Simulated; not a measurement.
Crystal: AlFe.

```xyz
2
Lattice="2.9100 0.0000 0.0000 0.0000 2.9100 0.0000 0.0000 0.0000 2.9100" Properties=species:S:1:pos:R:3 pbc="T T T"
Fe    1.4550    1.4550    1.4550
Al    0.0000    0.0000    0.0000
```

```yaml
Program: an electronic-structure code
Task: relaxation of cell and atoms
Functional: RPBE
Dispersion: D3(BJ)
Potentials_or_basis: built-in PAW
Cutoff: "420 eV (not typed: the program's choice for these potentials)"
k_mesh: 9 × 9 × 9
Occupations: fermi-dirac, width 0.05 eV
Spin: collinear spin, ferromagnetic start
Starting_moments: "[3.0, 0.0] μB"
```

At the start: volume 12.32 Å³/atom.

How do energy, volume and symmetry change on relaxing?

It ends after 6 steps and the volume is 10.39 Å³/atom (-15.7 %); space group Pm-3m (No. 221, to 0.05 Å); moment 0.51 μB per cell.

Step by step:
```
step  energy change (eV)  largest force (eV/Å)  volume (Å³)
   1              0.0000                0.0000        24.64
   2             -0.3743                0.0000        21.76
   3             -0.4042                0.0000        20.51
   4             -0.4067                0.0000        20.80
   5             -0.4068                0.0000        20.78
   6             -0.4049                0.0000        20.78
```

Final structure:
```
CELL_PARAMETERS angstrom
2.74936 0.00000 0.00000
0.00000 2.74936 0.00000
0.00000 0.00000 2.74936
ATOMIC_POSITIONS crystal
Fe 0.50000 0.50000 0.50000
Al 0.00000 0.00000 0.00000
```

Caveat: the volume moved by over 15 %; the plane-wave basis is chosen anew once the cell has moved, so the energies of steps on either side of that aren't comparable; the volume moved by -16 % from the deposited cell, more than functionals usually miss; the PAW data sets come from PBE, with cores solved anew for the run's functional, which leaves a small shift of forces and pressure.

Time and hardware: the RPBE+D3(BJ) cell relaxation behind this (2 atoms in its input) took 2.5 s on 2 threads of AMD EPYC 9R45 (Zen 5), with a peak memory of 0.36 GiB. Command: `dft run input.yaml --threads 2 --pin off --max-ram 5632MiB --backend cpu --events-out ev --progress --plain --runs-dir out`. The host was shared with other jobs. The program was a development build.
